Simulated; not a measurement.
**AgAu: the effect of functional**

AgAu:

```
Au Ag
1.0
     2.91547    0.00000    0.00000
    -1.45773    2.52487    0.00000
     0.00000    0.00000    4.66538
Au Ag
1 1
Cartesian
  1.4577 0.8416 0.0000
  0.0000 0.0000 2.3327
```

The cell comes from a database or a generator and needn't be the stable form of this composition.

The cell isn't the ideal one: volume scaled by 0.98.

Alike in all runs:

```yaml
Program: an electronic-structure code
Task: single point
Potentials_or_basis: all-electron LAPW, scalar-relativistic
Cutoff: 246 eV (chosen from the basis error)
Basis_error_allowed: 0.001 eV/atom
k_mesh: 10 × 10 × 6
Occupations: fermi-dirac, width 0.05 eV
Spin: no spin polarisation
```

```csv
functional,pressure (GPa)
LDA,-7.1
PBEsol,-2.5
r2SCAN,?
```

Q: What does the run with functional r2SCAN give?

A: Pressure 2.3 GPa.

Time and hardware: 3 timed runs behind this (inputs of 2 atoms) took 46 to 53 s of wall time each, on one thread of Intel Xeon at 2.7 GHz. The hosts were shared, so the times are rough. The program was a development build.
